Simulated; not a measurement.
# Sn: Ge on the Sn sites

Method: DFT r2SCAN, scalar-relativistic, plane waves, PAW. (500 eV cutoff, 10×10×8 k-mesh, Gaussian smearing of 0.10 eV, no spin polarisation)

The relaxed crystal:

```
Sn
1.0
     3.28227    3.28227    0.00000
    -3.28227    3.28227    0.00000
     0.00000    0.00000    6.56453
Sn
4
Direct
  0.50000 0.50000 0.50000
  0.00000 0.00000 0.00000
  0.50000 0.00000 0.25000
  0.00000 0.50000 0.75000
```

Ge takes some of the 4 Sn sites (atoms counted from 1 in the order above); cell and atoms are relaxed within the symmetry of each ordered start. The mixing energy is per mixed site over the two end members in this structure and cell, which needn't be the stable phases, so a gain doesn't show that the mixture is stable. These are small ordered cells, not random alloys. Gaps are generalised Kohn–Sham gaps over the whole zone.

End members: Sn at 35.36 Å³/atom and Ge at 22.83 Å³/atom.

(1) Do Sn and Ge mix with a gain or a cost in energy here?

(2) How well does Vegard's rule hold for the volume?

Answers

(1) With a cost in all cells computed: 40.4 meV/site at x = 0.250 (sites 2), 30.8 meV/site at x = 0.500 (sites 3 4), 72.3 meV/site at x = 0.500 (sites 1 4), 48.9 meV/site at x = 0.750 (sites 1 2 3).

(2) The excess over the straight line is -0.45 % at x = 0.250, -0.82 % at x = 0.500, -0.75 % at x = 0.500, -0.58 % at x = 0.750.

Cost: 6 runs of about 60 core-minutes in all, on AMD EPYC (Zen 3) (shared hosts).